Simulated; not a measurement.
# BAsO$_{4}$: pressure coefficient of the gap from its deformation potential

All numbers below come from DFT LDA, scalar-relativistic, plane waves, PAW. Cutoff 420 eV, mesh 8×8×8 in the first runs.

The relaxed cell is I-4 with a = 4.439 Å, c = 6.742 Å. An equation of state gives B0 = 51.6 GPa at V0 = 11.067 Å³/atom, and gaps on the k mesh of 4.757 eV at 10.736 Å³/atom, 4.722 eV at 11.068 Å³/atom, 4.687 eV at 11.400 Å³/atom.

Problem. Predict dE_g/dP at zero pressure, and compare with cells relaxed under pressure.

Solution. A parabola in ln V through the three points has the slope a = dE_g/d ln V = -1.16 eV at V0. Since dP = −B d ln V, dE_g/dP = −a/B = 22.5 meV/GPa. Separate runs under pressure gave gaps (over the zone) of 4.698 eV at -1.01 GPa, 4.722 eV at 0.01 GPa, 4.741 eV at 0.99 GPa, a slope of 21.6 meV/GPa at zero. The two routes agree within 0.9 meV/GPa. Compression widens this gap. Pressure coefficients of semilocal functionals are as a rule better than their gaps.

Timing: 22 of the runs behind this (inputs of 6 atoms) took 19 s to 3.1 min of wall time each (median 99 s), on one thread of various AMD EPYC and Arm Neoverse processors. The hosts were shared with other jobs. The program was a development build.
